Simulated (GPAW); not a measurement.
**TiRh in GPAW: convergence with k mesh**

Input of the first run (k mesh 3 × 3 × 3); the others differ in this setting and in those tied to it:

run.py

```python
import json
import numpy as np
from ase.dft.bandgap import bandgap
from ase.io import read, write
from ase.units import GPa
from gpaw import GPAW, PW, setup_paths

setup_paths.insert(0, '.')

atoms = read('TiRh.cif')

calc = GPAW(mode=PW(450),
            xc='GGA_X_OPTX+GGA_C_LYP',
            kpts={'size': (3, 3, 3), 'gamma': True},
            occupations={'name': 'fermi-dirac', 'width': 0.05},
            nbands=26,
            convergence={'density': 1e-05, 'energy': 1e-05},
            eigensolver='davidson',
            maxiter=150,
            txt='gpaw.txt')
atoms.calc = calc
energy = atoms.get_potential_energy()
forces = atoms.get_forces()
stress = atoms.get_stress()
calc.write('gs.gpw')
write('result.traj', atoms)
print(f'Energy: {energy:.6f} eV')
print('Forces (eV/A):')
print(forces.round(4))
print('Stress (GPa):', (stress / GPa).round(3))
print('Fermi level:', round(calc.get_fermi_level(), 4), 'eV')
print(f'Gap: {bandgap(calc)[0]:.4f} eV, direct: {bandgap(calc, direct=True)[0]:.4f} eV')

size = (6, 6, 6)
dense = calc.fixed_density(kpts={'size': size, 'gamma': True}, update_fermi_level=True,
                           convergence={'bands': 'CBM+2.0', 'eigenstates': 1e-7}, txt='dense.txt')
ef = dense.get_fermi_level()
index = np.round(dense.get_bz_k_points() * size).astype(int) % size
recip = 2 * np.pi * atoms.cell.reciprocal()
sheets = []
for s, e_kn in enumerate(dense.eigenvalues()):
    for n in range(e_kn.shape[1] - 2):
        if e_kn[:, n].min() < ef < e_kn[:, n].max():
            e = np.empty(size)
            e[tuple(index.T)] = e_kn[dense.get_bz_to_ibz_map(), n] - ef
            de = np.array([(np.roll(e, -1, c) - np.roll(e, 1, c)) * size[c] / 2 for c in range(3)])
            v = np.linalg.norm(np.einsum('vc,cxyz->vxyz', np.linalg.inv(recip), de), axis=0)
            w = np.exp(-(e / 0.1)**2) / (0.1 * np.pi**0.5)
            sheets.append({'spin': s, 'band': n, 'filled': (e < 0).mean(), 'dos': w.mean(), 'bottom': e.min(), 'top': e.max(),
                           'velocity': (w * v).sum() / w.sum() * 1.519267e5, 'slice': e[:, :, 0].round(3).tolist()})
            print(f'spin {s} band {n}: filled share {sheets[-1]["filled"]:.3f}, from {e.min():.3f} to {e.max():.3f} eV,',
                  f'{w.mean():.3f} states/eV, mean velocity {sheets[-1]["velocity"]:.3e} m/s')
print('Fermi level on the dense mesh:', round(ef, 4), 'eV,', len(sheets), 'sheets')
json.dump({'ef': ef, 'sheets': sheets}, open('fermi.json', 'w'))
```

File TiRh.cif:

```cif
data_TiRh
_cell_length_a 3.11520200
_cell_length_b 3.11520200
_cell_length_c 3.11520200
_cell_angle_alpha 90.00000000
_cell_angle_beta 90.00000000
_cell_angle_gamma 90.00000000
_space_group_name_H-M_alt 'Pm-3m'
_space_group_name_Hall '-P 4 2 3'
_space_group_IT_number 221
loop_
_space_group_symop_operation_xyz
'x,y,z'
'-x,-y,-z'
'-y,x,z'
'y,-x,-z'
'-x,-y,z'
'x,y,-z'
'y,-x,z'
'-y,x,-z'
'x,-y,-z'
'-x,y,z'
'-y,-x,-z'
'y,x,z'
'-x,y,-z'
'x,-y,z'
'y,x,-z'
'-y,-x,z'
'z,x,y'
'-z,-x,-y'
'z,-y,x'
'-z,y,-x'
'z,-x,-y'
'-z,x,y'
'z,y,-x'
'-z,-y,x'
'-z,x,-y'
'z,-x,y'
'-z,-y,-x'
'z,y,x'
'-z,-x,y'
'z,x,-y'
'-z,y,x'
'z,-y,-x'
'y,z,x'
'-y,-z,-x'
'x,z,-y'
'-x,-z,y'
'-y,z,-x'
'y,-z,x'
'-x,z,y'
'x,-z,-y'
'-y,-z,x'
'y,z,-x'
'-x,-z,-y'
'x,z,y'
'y,-z,-x'
'-y,z,x'
'x,-z,y'
'-x,z,-y'
loop_
_atom_site_label
_atom_site_type_symbol
_atom_site_symmetry_multiplicity
_atom_site_Wyckoff_symbol
_atom_site_fract_x
_atom_site_fract_y
_atom_site_fract_z
_atom_site_occupancy
Rh1 Rh 1 a 0.0000000000 0.0000000000 0.0000000000 1
Ti1 Ti 1 b 0.5000000000 0.5000000000 0.5000000000 1
```

Potentials or basis: PAW data sets generated in the run's folder for this functional, pw.

Command:

```bash
$ gpaw-setup -f GGA_X_OPTX+GGA_C_LYP Rh Ti
$ OMP_NUM_THREADS=1 python run.py
```

The cell comes from a database or a generator and needn't be the stable form of this composition.

Hardware: 1 thread of Intel(R) Xeon(R) 6975P-C (Granite Rapids), on a shared host.

```
   k mesh  energy less the tightest run, at zero smearing (meV/atom)  pressure (GPa)  SCF cycles  CPU time (s)  peak memory (GiB)
3 × 3 × 3                                                    -116.03           -3.35          13           6.7               0.15
4 × 4 × 4                                                      23.38           -0.39          14           7.7               0.16
5 × 5 × 5                                                      -5.32           -2.42          13           8.6               0.17
7 × 7 × 7                                                       3.20           -1.96          13            15               0.19
8 × 8 × 8                                                      -9.26           -1.67          13            17                0.2
9 × 9 × 9                                                       0.00           -1.63          13            20               0.21
```

Against the tightest run, the pressure stays within 0.1 GPa from 8 × 8 × 8 on. Not settled before the last step: the energy (to 1 meV/atom). Meshes of other sizes hit other points, so gaps and Fermi surfaces needn't settle smoothly. The tightest run that finished is the yardstick and may itself not be fully converged.

Caveat, for the tightest run too: the cutoff is short for stress and forces, so pressures can be off by a GPa or more.
